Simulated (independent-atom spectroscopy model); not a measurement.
## Simulated characterisation of SbAsO₃

Density 4.943 g/cm³ (from a DFT-relaxed cell); formula mass 245 g/mol; mass fractions Sb 49.8 %, As 30.6 %, O 19.6 %.

**Neutron scattering length density.** Calculated from tabulated bound coherent scattering lengths (real part) and cross sections, with absorption scaled as 1/v; nuclear scattering only.

Wavelength 2.5 Å.

```
Scattering length density                                : 3.60 × 10⁻⁶ Å⁻²
Critical q                                               : 0.0134 Å⁻¹
Absorption coefficient                                   : 0.159 cm⁻¹
Incoherent coefficient                                   : 0.000730 cm⁻¹
N × coherent cross section (no crystal structure)        : 0.268 cm⁻¹
1/e length, absorption and incoherent                    : 62.5 mm
X-ray scattering length density at Cu Kα (rₑNΣf₁, Henke) : 36.7 × 10⁻⁶ Å⁻²
```

**Ion backscattering.** Simulated ion backscattering from a thin film (Rutherford cross sections with L'Ecuyer screening, mean atomic weights, no energy loss or resonances); ideal resolution, and atoms about as light as the ion give no peak.

Conditions: 2 MeV ⁴He ions, scattering angle 160°.

```
energy (keV)  assignment  relative intensity  kinematic factor  cross section (b/sr)
         742           O                 6.6            0.3708                0.0780
        1625          As                41.9            0.8126                  1.48
        1760          Sb               100.0            0.8802                  3.54
```
